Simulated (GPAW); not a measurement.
SiC (Moissanite):

```
Si C
1.0
     3.07600    0.00000    0.00000
    -1.53800    2.66389    0.00000
     0.00000    0.00000    5.04800
Si C
2 2
Cartesian
  1.5380 0.8880 2.5240
  0.0000 1.7759 0.0000
  1.5380 0.8880 4.4675
  0.0000 1.7759 1.9435
```

| Item | Value |
| --- | --- |
| Program | GPAW 26.7.0 |
| Task | relaxation of cell and atoms |
| Functional | PBE |
| Dispersion | D4 |
| Potentials or basis | GPAW PAW data sets (gpaw-data 1.2.1) |
| Cutoff | 800 eV |
| Basis | pw |
| k mesh | 7 × 7 × 4 |
| Occupations | fermi-dirac, width 0.05 eV |
| Spin | no spin polarisation |

At the start: pressure 0.8 GPa; volume 10.34 Å³/atom.

Task: Where does the relaxation end?

Result: Over 17 steps the energy falls by 9.1 meV/atom and the volume is 10.36 Å³/atom (+0.2 %); space group P6_3mc (No. 186, to 0.05 Å).

The path:
```
step  energy change (eV)  largest force (eV/Å)  pressure (GPa)  volume (Å³)
   1              0.0000                0.7523            0.76        41.36
   2             -0.0198                0.5201            0.51        41.38
   3             -0.0358                0.0855            0.23        41.40
   4             -0.0264                0.4343            0.09        41.44
   5             -0.0283                0.3892            0.08        41.44
   6             -0.0313                0.3051            0.06        41.44
   7             -0.0343                0.1924            0.03        41.44
   8             -0.0362                0.0641            0.02        41.44
   9             -0.0363                0.0660            0.02        41.44
  10             -0.0363                0.0645            0.02        41.44
  11             -0.0363                0.0617            0.02        41.44
  12             -0.0363                0.0575            0.02        41.44
  13             -0.0363                0.0519            0.02        41.44
  14             -0.0364                0.0452            0.02        41.44
  15             -0.0364                0.0375            0.02        41.45
  16             -0.0364                0.0290            0.02        41.45
  17             -0.0365                0.0190            0.01        41.45
```

Final structure:
```
CELL_PARAMETERS angstrom
3.07884 0.00000 0.00000
-1.53942 2.66635 0.00000
0.00000 0.00000 5.04861
ATOMIC_POSITIONS crystal
Si 0.66667 0.33333 0.50445
Si 0.33333 0.66667 0.00445
C 0.66667 0.33333 0.88055
C 0.33333 0.66667 0.38055
```

Caveat: the real-space grid changes only in steps as the cell moves.

Cost: the PBE+D4 cell relaxation behind this (4 atoms in its input) took 7.1 min (wall time) on one thread of Arm Neoverse N1. The host was shared with other jobs.
